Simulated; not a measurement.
# NbMoW (Fmm2): equation of state

Aim: energy against volume of NbMoW in PBEsol, for its equilibrium volume and stiffness.

All numbers are computed with an electronic-structure code; they aren't measurements. Logs are shortened: lines on timing, memory, paths and dates and some standing lists are left out, and cuts for length are marked.

**1. The structure**

Symmetry: Fmm2, No. 42, orthorhombic system. Conventional cell: a = 3.209 Å, b = 4.546 Å, c = 13.616 Å, α = 90.00°, β = 90.00°, γ = 90.00°. W (site symmetry mm2) is surrounded by 2 Mo at 2.70 Å and 4 W at 2.78 Å and 2 Nb at 2.82 Å. Mo (site symmetry mm2) is surrounded by 2 W at 2.70 Å and 4 Mo at 2.78 Å and 2 Nb at 2.81 Å. Nb (site symmetry mm2) is surrounded by 4 Nb at 2.78 Å and 2 Mo at 2.81 Å and 2 W at 2.82 Å.

The cell comes from a database or a generator and needn't be the stable form of this composition.

**2. Single point, PBEsol, 15.56 Å³/atom (volume scaled by 0.94)**

Input file input.yaml:

```yaml
crystal:
  lattice:
    - [0.0, 2.2267579572, 6.6691897178]
    - [1.571533547, 0.0, 6.6691897178]
    - [1.571533547, 2.2267579572, 0.0]
  atoms:
    - { symbol: W, position: [0.66307042, 0.66307042, 0.33692958] }
    - { symbol: Mo, position: [0.00325105, 0.00325105, 0.99674895] }
    - { symbol: Nb, position: [0.33367754, 0.33367754, 0.66632246] }
hamiltonian:
  xc: pbesol
  pseudopotentials: { kind: paw }
kpoints:
  mp_grid: { grid: [10, 10, 10] }
scf:
  occupations: { method: fermi_dirac, width: 0.05 }
output:
  forces: true
  stress: true
  eigenvalues: true
  write_density: true
  write_potential: true
  elf: true
  volumetric_format: npy
```

Potentials or basis: built-in PAW.

Launch:

```
> dft run input.yaml --threads 2 --pin off --max-ram 5632MiB --backend cpu --events-out ev --progress --plain --runs-dir out
```

Log:

```text
Warning: RAYON_NUM_THREADS=2 ignored (pool sized by the plan → 2); use --threads N
basis.fft_grid_basis auto: the FFT boxes are laid along the combinations [[1, -1, 0], [0, 1, 0], [0, 0, 1]] of the cell's own vectors, 2.725, 6.852 and 2.725 Å long. The dense box has 20×48×20 points. Along the cell's own vectors, as sized, it would have 48×48×20, 2.40 times as many. basis.fft_grid_basis: typed keeps the cell's own vectors: state it where this run's energies or levels are differenced outside the engine with another run's, or held beside a run that keeps those vectors. Those combinations have planes normal to reciprocal vector 3, as the cell's own vectors have. Each planar average written beside output.write_density, output.write_potential has a row for each plane of the box: 20. The volumetric files lie along those combinations, not along the cell's own vectors: a cube or XSF file states them, and fields.json those of NumPy files.
Engine: dft, aarch64-unknown-linux-gnu
Pseudopotentials: kind: paw
Pseudopotential: W, paw, valence charge 14, recommended cutoff 420 eV (normal), W.paw
Pseudopotential: Mo, paw, valence charge 14, recommended cutoff 420 eV (normal), Mo.paw
Pseudopotential: Nb, paw, valence charge 13, recommended cutoff 420 eV (normal), Nb.paw
Functional definition: PBEsol
  exchange = pbesol_x
  correlation = pbesol_c
Crystal: 3 atoms, lattice volume = 46.677 Å³
Basis set: ecut = 420 eV, 933 PW (Γ), FFT grids on a1−a2, a2, a3, exchange–correlation on 40×96×40 points (8 copies of the dense FFT grid, shifted against one another)
Bands: 25, of which v1, the nominal top of the filled ones, is band 21 counted from 1 (20 counted from 0)
Symmetry: 4 space group operations
Space group: Fmm2 (ITA 42), of the structure as read, at distance tolerance 3.6e-5 Å
k-points: 171 of 1000 (time reversal used)
Non-local potential: W, projectors of the file, l = 0: 3, l = 1: 2, l = 2: 2, l = 3: 1
Non-local potential: Mo, projectors of the file, l = 0: 3, l = 1: 2, l = 2: 2, l = 3: 1
Non-local potential: Nb, projectors of the file, l = 0: 3, l = 1: 2, l = 2: 2, l = 3: 1
PAW form: soft (Blöchl's): semilocal exchange-correlation on the pseudo side does not see the compensation charge
PAW frozen core: W, regenerated for the run's functional, and the local potential with it (the file was generated under x = pbe(κ = 0.804, μ = 0.2195149727645171), c = pbe(β = 0.06672455060314922))
PAW frozen core: Mo, regenerated for the run's functional, and the local potential with it (the file was generated under x = pbe(κ = 0.804, μ = 0.2195149727645171), c = pbe(β = 0.06672455060314922))
PAW frozen core: Nb, regenerated for the run's functional, and the local potential with it (the file was generated under x = pbe(κ = 0.804, μ = 0.2195149727645171), c = pbe(β = 0.06672455060314922))
PAW one-centre angular grid: W, 590 points (default); XC on 64 Gauss nodes
PAW one-centre angular grid: Mo, 590 points (default); XC on 64 Gauss nodes
PAW one-centre angular grid: Nb, 590 points (default); XC on 64 Gauss nodes
Initial density: superposition of atomic densities (neutral atoms: chi_scale 0, normalization atom), corrected by the library's trained network
Initial wavefunctions: pseudopotential atomic-orbital guess
Functional: x = pbesol(κ = 0.804, μ = 0.12345679012345678), c = pbesol(β = 0.046)
SCF iter   1: F=—  HF=-19649.673150 eV  |F-HF|=—  |Δ(HF+E_count)|=         —  Δρ=8.89e-3  dr2=1.60e-1  ethr=1.77e-3  ⟨swp⟩=5.1  Hψ=18117  notcnv=0
preconditioner: auto → Kerker (q_TF=auto, 2.670 Å⁻¹)  [metal: Δε(μ)=0.023 eV  Ē_g=4.816 eV  σ=0.050 eV  W_gap=0.11  n_scr=12 (ndim 8)  ℏωp=22.4 eV  f_vac=0.000  D(μ)=1.28/eV (n_scr^D=4)]
SCF iter   2: F=—  HF=-19649.659918 eV  |F-HF|=—  |Δ(HF+E_count)|=   1.32e-2  Δρ=3.16e-3  dr2=7.31e-3  ethr=3.90e-4  ⟨swp⟩=1.9  Hψ=6079  notcnv=0  defer=13
SCF iter   3: F=—  HF=-19649.658837 eV  |F-HF|=—  |Δ(HF+E_count)|=   1.08e-3  Δρ=1.73e-3  dr2=2.09e-3  ethr=1.78e-5  ⟨swp⟩=1.0  Hψ=4262  notcnv=0  defer=15
SCF iter   4: F=—  HF=-19649.658302 eV  |F-HF|=—  |Δ(HF+E_count)|=   5.35e-4  Δρ=2.98e-4  dr2=5.86e-5  ethr=5.09e-6  ⟨swp⟩=2.1  Hψ=5733  notcnv=0  defer=15
SCF iter   5: F=—  HF=-19649.658284 eV  |F-HF|=—  |Δ(HF+E_count)|=   1.80e-5  Δρ=7.87e-5  dr2=5.70e-6  ethr=1.43e-7  ⟨swp⟩=2.0  Hψ=5903  notcnv=0  defer=15
SCF iter   6: F=-19649.658284 eV  HF=-19649.658284 eV  |F-HF|=2.79e-8  |Δ(HF+E_count)|=   4.97e-7  Δρ=1.31e-5  dr2=5.28e-8  ethr=2.44e-10  ⟨swp⟩=7.5  Hψ=28358  notcnv=0
SCF 1 converged in 6 iterations: F = -19649.658284 eV  dr2 = 5.28e-8
SCF converged after 6 iterations
Free energy (F): -19649.658284 eV
Harris-Foulkes:  -19649.658284 eV  (|F-HF|=2.79e-8)
Internal energy: -19649.647173 eV  (E = F + TS)
E sigma→0 (E₀):  -19649.652728 eV
Entropy (-TS):   -0.011110 eV (-3.703 meV/atom)
Fermi energy:    21.433473 eV
--- Per-component energies (eV) ---
  E_band       = -158.913996
  E_kinetic    = 1293.595854
  E_local      = -2006.471961  (includes V_loc(G=0)·N_el)
  E_nonlocal   = 270.201301
  E_hartree    = 674.513965
  E_xc         = -624.861232
  E_vxc        = -683.277246  (∫ρ·V_xc dr)
  E_paw        = -14598.258073  (= ΣΔE_a)
  E_vpaw       = -381.993496  (= ΣTr[D̂ρ^β])
  E_aug_tail   = -0.000017  (compensation charges beyond the density's cutoff)
  E_ewald      = -4658.986810
  E_core_change = 0.619800  (= ΣΔE_core)
  E_smearing   = -0.011110  (= −TS)
  E_closure    = 0.000000  (closes the sum)
  Σ components = -19649.658284   (vs F -19649.658284, Δ=0.00e0)
--- Forces (eV/Å), atoms counted from 1 ---
  atom   1  W      0.00000000     0.00000000     0.35961124
  atom   2  Mo     0.00000000     0.00000000    -0.39773286
  atom   3  Nb     0.00000000     0.00000000     0.03812606
  max |Σ_I F_I| component: 4.45e-6 eV/Å
--- Stress (GPa, compression-positive) ---
        9.161155       0.000000       0.000000
        0.000000       9.202069       0.000000
        0.000000       0.000000       9.416656
  P = ⅓ Tr σ = 9.2600 GPa (92.600 kbar)
--- Band table (eV; the first three rows and the last of 171) ---
  k-point 0: bands = ["-52.1104", "-39.2205", "-32.7356", "-16.5131", "-16.0057", "-15.7606", "-13.3577", "-12.8744", "-12.6592", "-8.9006", "-8.1704", "-7.8768", "13.4863", "16.1694", "17.0808", "18.5688", "19.3536", "20.6769", "20.7797", "20.9142", "20.9774", "21.4028", "23.4038", "23.5569", "23.9762"]
  k-point 1: bands = ["-52.1033", "-39.2075", "-32.7152", "-16.4997", "-16.0678", "-15.8081", "-13.3423", "-12.9353", "-12.7064", "-8.8852", "-8.2658", "-7.9446", "13.8561", "16.4984", "17.4018", "18.6148", "19.3993", "20.2657", "20.6120", "20.7511", "20.9297", "21.2470", "23.2088", "23.3978", "23.8735"]
  k-point 2: bands = ["-52.0848", "-39.1732", "-32.6613", "-16.4648", "-16.2876", "-15.8667", "-13.3071", "-13.1587", "-12.7583", "-8.8435", "-8.6072", "-8.0158", "14.8235", "17.1786", "17.9203", "18.6522", "19.3461", "19.7193", "20.0296", "20.4111", "20.5400", "22.2331", "22.9440", "23.2505", "23.7669"]
  k-point 170: bands = ["-52.1104", "-39.2205", "-32.7355", "-16.5207", "-16.0058", "-15.7606", "-13.3382", "-12.8739", "-12.6592", "-8.9179", "-8.1711", "-7.8768", "14.0255", "15.7828", "16.5166", "18.3755", "19.9225", "20.4439", "20.5579", "20.6999", "21.4054", "22.6945", "22.9244", "23.4954", "23.5278"]
```

It took 11 s on 2 threads of Arm Neoverse V2, shared host; peak memory 0.49 GiB.

What came out:

- Free energy: -19649.6583 eV
- Pressure: 9.3 GPa
- Largest force: 0.398 eV/Å
- Band gap on the k mesh: none (metal or under the smearing width)

Caveat: the PAW data sets come from PBE, with cores solved anew for the run's functional, which leaves a small shift of forces and pressure.

**3. Single point, PBEsol, 15.89 Å³/atom (volume scaled by 0.96)**

input.yaml: that of step 2 with these lines changed.

```diff
@@ -2,5 +2,5 @@
   lattice:
-    - [0.0, 2.2267579572, 6.6691897178]
-    - [1.571533547, 0.0, 6.6691897178]
-    - [1.571533547, 2.2267579572, 0.0]
+    - [0.0, 2.242439868, 6.71615739]
+    - [1.5826010493, 0.0, 6.71615739]
+    - [1.5826010493, 2.242439868, 0.0]
   atoms:
```

Potentials or basis: built-in PAW.

Launch:

```
> dft run input.yaml --threads 2 --pin off --max-ram 5632MiB --backend cpu --events-out ev --progress --plain --runs-dir out
```

It took 12 s on 2 threads of Arm Neoverse V2, shared host; peak memory 0.49 GiB.

It converged, with:

* Free energy: -19649.6967 eV
* Pressure: 3.2 GPa
* Largest force: 0.309 eV/Å
* Band gap on the k mesh: none (metal or under the smearing width)

Caveat: the PAW data sets come from PBE, with cores solved anew for the run's functional, which leaves a small shift of forces and pressure.

**4. Single point, PBEsol, 16.22 Å³/atom (volume scaled by 0.98)**

input.yaml: that of step 3 with these lines changed.

```diff
@@ -2,5 +2,5 @@
   lattice:
-    - [0.0, 2.242439868, 6.71615739]
-    - [1.5826010493, 0.0, 6.71615739]
-    - [1.5826010493, 2.242439868, 0.0]
+    - [0.0, 2.2579054592, 6.7624771805]
+    - [1.5935158842, 0.0, 6.7624771805]
+    - [1.5935158842, 2.2579054592, 0.0]
   atoms:
@@ -20,5 +20 @@
   eigenvalues: true
-  write_density: true
-  write_potential: true
-  elf: true
-  volumetric_format: npy
```

Launch:

```
> dft run input.yaml --threads 2 --pin off --max-ram 5632MiB --backend cpu --events-out ev --progress --plain --runs-dir out
```

It took 8.2 s on 2 threads of Arm Neoverse V2, shared host; peak memory 0.49 GiB.

It converged, with:

```
Free energy            : -19649.6996 eV
Pressure               : -2.2 GPa
Largest force          : 0.231 eV/Å
Band gap on the k mesh : none (metal or under the smearing width)
```

Caveat: the PAW data sets come from PBE, with cores solved anew for the run's functional, which leaves a small shift of forces and pressure.

**5. Single point, PBEsol, 16.55 Å³/atom**

input.yaml: that of step 4 with these lines changed.

```diff
@@ -2,5 +2,5 @@
   lattice:
-    - [0.0, 2.2579054592, 6.7624771805]
-    - [1.5935158842, 0.0, 6.7624771805]
-    - [1.5935158842, 2.2579054592, 0.0]
+    - [0.0, 2.27316204, 6.80817098]
+    - [1.60428321, 0.0, 6.80817098]
+    - [1.60428321, 2.27316204, 0.0]
   atoms:
@@ -20 +20,5 @@
   eigenvalues: true
+  write_density: true
+  write_potential: true
+  elf: true
+  volumetric_format: npy
```

Launch:

```
> dft run input.yaml --threads 2 --pin off --max-ram 5632MiB --backend cpu --events-out ev --progress --plain --runs-dir out
```

It took 12 s on 2 threads of Arm Neoverse V2, shared host; peak memory 0.5 GiB.

Results (log left out):

```
Free energy            : -19649.6705 eV
Pressure               : -7.1 GPa
Largest force          : 0.173 eV/Å
Band gap on the k mesh : none (metal or under the smearing width)
```

Caveat: the PAW data sets come from PBE, with cores solved anew for the run's functional, which leaves a small shift of forces and pressure.

**6. Single point, PBEsol, 16.88 Å³/atom (volume scaled by 1.02)**

input.yaml: that of step 5 with these lines changed.

```diff
@@ -2,5 +2,5 @@
   lattice:
-    - [0.0, 2.27316204, 6.80817098]
-    - [1.60428321, 0.0, 6.80817098]
-    - [1.60428321, 2.27316204, 0.0]
+    - [0.0, 2.288216532, 6.853259519]
+    - [1.6149079118, 0.0, 6.853259519]
+    - [1.6149079118, 2.288216532, 0.0]
   atoms:
@@ -20,5 +20 @@
   eigenvalues: true
-  write_density: true
-  write_potential: true
-  elf: true
-  volumetric_format: npy
```

Potentials or basis: built-in PAW.

Launch:

```
> dft run input.yaml --threads 2 --pin off --max-ram 5632MiB --backend cpu --events-out ev --progress --plain --runs-dir out
```

Run time: 8.1 s. Hardware: 2 threads of Arm Neoverse V2, shared host; peak memory 0.5 GiB.

It converged, with:

```
Free energy            : -19649.6126 eV
Pressure               : -11.5 GPa
Largest force          : 0.118 eV/Å
Band gap on the k mesh : none (metal or under the smearing width)
```

Caveat: the PAW data sets come from PBE, with cores solved anew for the run's functional, which leaves a small shift of forces and pressure.

**7. Single point, PBEsol, 17.21 Å³/atom (volume scaled by 1.04)**

input.yaml: that of step 6 with these lines changed.

```diff
@@ -2,5 +2,5 @@
   lattice:
-    - [0.0, 2.288216532, 6.853259519]
-    - [1.6149079118, 0.0, 6.853259519]
-    - [1.6149079118, 2.288216532, 0.0]
+    - [0.0, 2.3030754972, 6.8977624512]
+    - [1.6253946206, 0.0, 6.8977624512]
+    - [1.6253946206, 2.3030754972, 0.0]
   atoms:
@@ -20 +20,5 @@
   eigenvalues: true
+  write_density: true
+  write_potential: true
+  elf: true
+  volumetric_format: npy
```

Potentials or basis: built-in PAW.

Launch:

```
> dft run input.yaml --threads 2 --pin off --max-ram 5632MiB --backend cpu --events-out ev --progress --plain --runs-dir out
```

Log:

```text
Warning: RAYON_NUM_THREADS=2 ignored (pool sized by the plan → 2); use --threads N
basis.fft_grid_basis auto: the FFT boxes are laid along the combinations [[1, -1, 0], [0, 1, 0], [0, 0, 1]] of the cell's own vectors, 2.819, 7.087 and 2.819 Å long. The dense box has 20×48×20 points. Along the cell's own vectors, as sized, it would have 50×48×20, 2.50 times as many. basis.fft_grid_basis: typed keeps the cell's own vectors: state it where this run's energies or levels are differenced outside the engine with another run's, or held beside a run that keeps those vectors. Those combinations have planes normal to reciprocal vector 3, as the cell's own vectors have. Each planar average written beside output.write_density, output.write_potential has a row for each plane of the box: 20. The volumetric files lie along those combinations, not along the cell's own vectors: a cube or XSF file states them, and fields.json those of NumPy files.
[... 8 set-up lines as earlier in the session ...]
Crystal: 3 atoms, lattice volume = 51.642 Å³
Basis set: ecut = 420 eV, 989 PW (Γ), FFT grids on a1−a2, a2, a3, exchange–correlation on 40×96×40 points (8 copies of the dense FFT grid, shifted against one another)
Bands: 25, of which v1, the nominal top of the filled ones, is band 21 counted from 1 (20 counted from 0)
[... 1 set-up line as earlier in the session ...]
Space group: Fmm2 (ITA 42), of the structure as read, at distance tolerance 3.7e-5 Å
[... 37 lines left out ...]
  E_vxc        = -676.636563  (∫ρ·V_xc dr)
  E_paw        = -14596.956176  (= ΣΔE_a)
  E_vpaw       = -380.255409  (= ΣTr[D̂ρ^β])
  E_aug_tail   = -0.000023  (compensation charges beyond the density's cutoff)
  E_ewald      = -4504.600898
  E_core_change = 0.619800  (= ΣΔE_core)
  E_smearing   = -0.012833  (= −TS)
  E_closure    = 0.000000  (closes the sum)
  Σ components = -19649.528843   (vs F -19649.528843, Δ=0.00e0)
--- Forces (eV/Å), atoms counted from 1 ---
  atom   1  W      0.00000000     0.00000000     0.06731717
  atom   2  Mo     0.00000000     0.00000000    -0.01571441
  atom   3  Nb     0.00000000     0.00000000    -0.05158420
  max |Σ_I F_I| component: 1.86e-5 eV/Å
--- Stress (GPa, compression-positive) ---
      -15.573777       0.000000       0.000000
        0.000000     -15.227858       0.000000
        0.000000       0.000000     -15.596588
  P = ⅓ Tr σ = -15.4661 GPa (-154.661 kbar)
--- Band table (eV; the first three rows and the last of 171) ---
  k-point 0: bands = ["-54.6475", "-41.6608", "-35.2699", "-18.9257", "-18.5880", "-18.4071", "-15.7450", "-15.4087", "-15.2547", "-11.3995", "-10.8520", "-10.6292", "11.5104", "14.2116", "14.9813", "16.6084", "17.2964", "18.4100", "18.4399", "18.5349", "18.7113", "18.9150", "20.8099", "20.9718", "21.3392"]
  k-point 1: bands = ["-54.6430", "-41.6522", "-35.2560", "-18.9165", "-18.6300", "-18.4411", "-15.7351", "-15.4522", "-15.2887", "-11.3873", "-10.9202", "-10.6794", "11.8385", "14.5011", "15.2594", "16.6415", "17.3299", "17.9332", "18.3358", "18.4899", "18.5576", "18.9388", "20.6603", "20.8400", "21.2681"]
  k-point 2: bands = ["-54.6313", "-41.6296", "-35.2196", "-18.8926", "-18.7821", "-18.4842", "-15.7111", "-15.6141", "-15.3258", "-11.3549", "-11.1682", "-10.7333", "12.7176", "15.1110", "15.7685", "16.6412", "17.2502", "17.4986", "17.7973", "18.1565", "18.3044", "19.7988", "20.4585", "20.7138", "21.1880"]
  k-point 170: bands = ["-54.6475", "-41.6608", "-35.2698", "-18.9285", "-18.5881", "-18.4071", "-15.7374", "-15.4085", "-15.2547", "-11.4067", "-10.8523", "-10.6292", "12.0052", "13.6168", "14.5805", "16.4360", "17.7898", "18.2204", "18.3578", "18.4843", "19.0647", "20.2257", "20.4337", "20.6899", "20.9513"]
```

rho_z.tsv:

```text
# z_ang	rho[e/angstrom^3]
# format = dft-planar-average/11
# lattice	0.000000000	2.303075497	6.897762451
# lattice	1.625394621	0.000000000	6.897762451
# lattice	1.625394621	2.303075497	0.000000000
# sites	3
# site	74	1.625394621	2.303075497	9.147404491
# site	42	1.625394621	2.303075497	0.044849941
# site	41	1.625394621	2.303075497	4.603256812
0.000000	8.076773e-1
0.140944	8.112017e-1
0.281888	8.191921e-1
0.422831	8.214480e-1
0.563775	8.104738e-1
0.704719	7.878366e-1
[... 12 lines left out ...]
2.536989	8.194870e-1
2.677933	8.125837e-1
```

It took 12 s on 2 threads of Arm Neoverse V2, shared host; peak memory 0.51 GiB.

What came out:

```yaml
Free_energy: -19649.5288 eV
Pressure: -15.5 GPa
Largest_force: 0.067 eV/Å
Band_gap_on_the_k_mesh: none (metal or under the smearing width)
```

Caveat: the PAW data sets come from PBE, with cores solved anew for the run's functional, which leaves a small shift of forces and pressure.

**8. Single point, PBEsol, 17.55 Å³/atom (volume scaled by 1.06)**

input.yaml: that of step 7 with these lines changed.

```diff
@@ -2,5 +2,5 @@
   lattice:
-    - [0.0, 2.3030754972, 6.8977624512]
-    - [1.6253946206, 0.0, 6.8977624512]
-    - [1.6253946206, 2.3030754972, 0.0]
+    - [0.0, 2.3177451634, 6.9416984285]
+    - [1.6357477317, 0.0, 6.9416984285]
+    - [1.6357477317, 2.3177451634, 0.0]
   atoms:
@@ -20,5 +20 @@
   eigenvalues: true
-  write_density: true
-  write_potential: true
-  elf: true
-  volumetric_format: npy
```

Launch:

```
> dft run input.yaml --threads 2 --pin off --max-ram 5632MiB --backend cpu --events-out ev --progress --plain --runs-dir out
```

Run time: 8.5 s. Hardware: 2 threads of Arm Neoverse V2, shared host; peak memory 0.5 GiB.

It converged, with:

```yaml
Free_energy: -19649.4217 eV
Pressure: -19.0 GPa
Largest_force: 0.065 eV/Å
Band_gap_on_the_k_mesh: none (metal or under the smearing width)
```

Caveat: the PAW data sets come from PBE, with cores solved anew for the run's functional, which leaves a small shift of forces and pressure.

**9. Equation of state, PBEsol**

Potentials or basis: built-in PAW.

This step only gathers the single runs of the series.

What came out:

```yaml
Equilibrium_volume: 16.08 Å³/atom
Bulk_modulus_at_fixed_shape_and_positions: 261 GPa
Pressure_derivative_of_the_bulk_modulus: 4.1
```

Energy against volume, from the lowest point:
```tsv
volume (Å³/atom)	energy (meV/atom)
15.559	13.76
15.890	0.97
16.221	0.00
16.552	9.69
16.883	28.98
17.214	56.91
17.545	92.61
```

Caveat: the cell was scaled at fixed shape and fractional positions, which overstates the stiffness of a crystal with free parameters, most of all of layers and chains.
